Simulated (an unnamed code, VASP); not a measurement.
## One calculation of LiBr, two programs

INCAR

```
PREC = Accurate
ENCUT = 600
EDIFF = 1E-7
ISMEAR = 0
SIGMA = 0.02
LREAL = False
LASPH = True
NELM = 100
ALGO = Normal
ISIF = 3
LWAVE = False
LCHARG = False
GGA = PE
IVDW = 12
IBRION = 2
NSW = 100
EDIFFG = -0.01
```

Contents of KPOINTS:

```
regular mesh
0
Gamma
  6 6 4
```

Contents of POSCAR:

```
LiBr
1.0
    4.1398711200      0.0000000000      0.0000000000
   -2.0699355600      3.5852334500      0.0000000000
    0.0000000000      0.0000000000      6.6932916600
Li Br
2 2
Direct
    0.6666666900      0.3333333400      0.8768752200
    0.3333333400      0.6666666900      0.3768752500
    0.6666666900      0.3333333400      0.4981227500
    0.3333333400      0.6666666900      0.9981227500
```

Input for the unnamed code:

```yaml
crystal:
  lattice:
    - [4.13987112, 0.0, 0.0]
    - [-2.06993556, 3.58523345, 0.0]
    - [0.0, 0.0, 6.69329166]
  atoms:
    - { symbol: Li, position: [0.66666669, 0.33333334, 0.87687522] }
    - { symbol: Li, position: [0.33333334, 0.66666669, 0.37687525] }
    - { symbol: Br, position: [0.66666669, 0.33333334, 0.49812275] }
    - { symbol: Br, position: [0.33333334, 0.66666669, 0.99812275] }
basis:
  ecutwfc: 420
kpoints:
  mp_grid: { grid: [6, 6, 4] }
hamiltonian:
  xc: pbe
  dispersion: d3bj
scf:
  occupations: { method: gaussian, width: 0.02 }
output:
  forces: true
  stress: true
  eigenvalues: true
  write_density: true
  write_potential: true
  elf: true
  volumetric_format: npy
relax:
  adjacent_minimum: "off"
  f_tol: 0.01
  max_steps: 80
  cell: { stress_tol: 0.05 }
```

Alike in both runs: task relaxation of cell and atoms; functional PBE; dispersion D3(BJ); k mesh 6 × 6 × 4; occupations gaussian, width 0.02 eV; no spin polarisation.

|  | VASP | unnamed code |
| --- | --- | --- |
| version | VASP 6.6.1 | unnamed code |
| potentials or method | VASP PAW PBE potentials, release 64 (Li_sv, Br) | scalar-relativistic, plane waves, PAW |
| plane-wave cutoff (eV) | 600 | 420 |
| valence electrons in the cell | 20 | 20 |

The unnamed code gave:

* gap on the k mesh at the Fermi level, each at its own relaxed structure (eV): 5.10
* relaxed volume (Å³/atom): 23.92
* relaxed cell length with the largest relative difference (Å): 4.093
* energy change over the relaxation (meV/atom): -2

**Question.** Which values does VASP return?

**Answer.** gap on the k mesh at the Fermi level, each at its own relaxed structure (eV): 5.11; relaxed volume (Å³/atom): 23.88; relaxed cell length with the largest relative difference (Å): 4.088; energy change over the relaxation (meV/atom): -3.

The unnamed code warned: «structure_snapped_to_symmetry».

Caveats: the cutoff is under 1.25 times the usual one of these potentials, so pressure, stress and relaxed cells hold a basis-set (Pulay) error (VASP). A hybrid or GW would open this gap; PBE tends to underestimate it. A k mesh can miss the band edges.

Run times:

|  | unnamed code | VASP |
| --- | --- | --- |
| wall time | 12 s | not given |
| run on | 1 thread | 1 core |
| processor | Arm Neoverse V2 | AMD EPYC 7571 |
| launch command | `dft run input.yaml --threads 1 --pin off --max-ram 2048MiB --backend cpu --events-out ev --progress --plain --runs-dir out` | `mpirun -np 1 vasp_std > vasp.out` |

Each run was timed once on a shared host, so it is rough. The unnamed code's time covers its whole relaxation, of 4 steps. The unnamed code was a development build. These times show the scale of the cost.
